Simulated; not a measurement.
Two runs on Pb

The cell is COD entry 1537623, as deposited and not checked against the literature; nothing was relaxed.

First run: DFT, PBE, all-electron LAPW, scalar-relativistic.

Command: `dft run input.yaml --threads 1 --pin off --max-ram 2048MiB --backend cpu --events-out ev --progress --plain --runs-dir out` The run took 24 s on 1 thread of Arm Neoverse V1, with other jobs on the host, peak memory 0.38 GiB.

```yaml
crystal:
  lattice:
    - [3.4800006906, 0.0, 0.0]
    - [-1.7400003453, 3.0137690032, 0.0]
    - [0.0, 0.0, 5.59]
  atoms:
    - { symbol: Pb, position: [0.3333333333, 0.6666666667, 0.25] }
    - { symbol: Pb, position: [0.6666666667, 0.3333333333, 0.75] }
kpoints:
  mp_grid: { grid: [10, 10, 6] }
scf:
  occupations: { method: fermi_dirac, width: 0.08 }
hamiltonian:
  xc: pbe
  pseudopotentials: { kind: all_electron, lapw: { basis_error: 0.0005 } }
output:
  forces: true
  stress: true
  eigenvalues: true
```

Result: converged; pressure 3.94 GPa; no gap on the k mesh; 6 SCF iterations.

Spin–orbit coupling is left out, though it moves levels of the heavy atoms by tenths of an eV or more.

The input is then changed:

```diff
@@ -8,7 +8,8 @@
     - { symbol: Pb, position: [0.6666666667, 0.3333333333, 0.75] }
 kpoints:
-  mp_grid: { grid: [10, 10, 6] }
+  mp_grid: { grid: [5, 5, 3] }
 scf:
   occupations: { method: fermi_dirac, width: 0.08 }
+  convergence: { dr2_threshold: 1.0e-05 }
 hamiltonian:
   xc: pbe
```

(1) What does the second run give?

Results:

(1) It converged; energy at zero smearing -10.2 meV/atom from the first run; pressure 4.61 GPa; no gap on the k mesh; 5 SCF iterations.
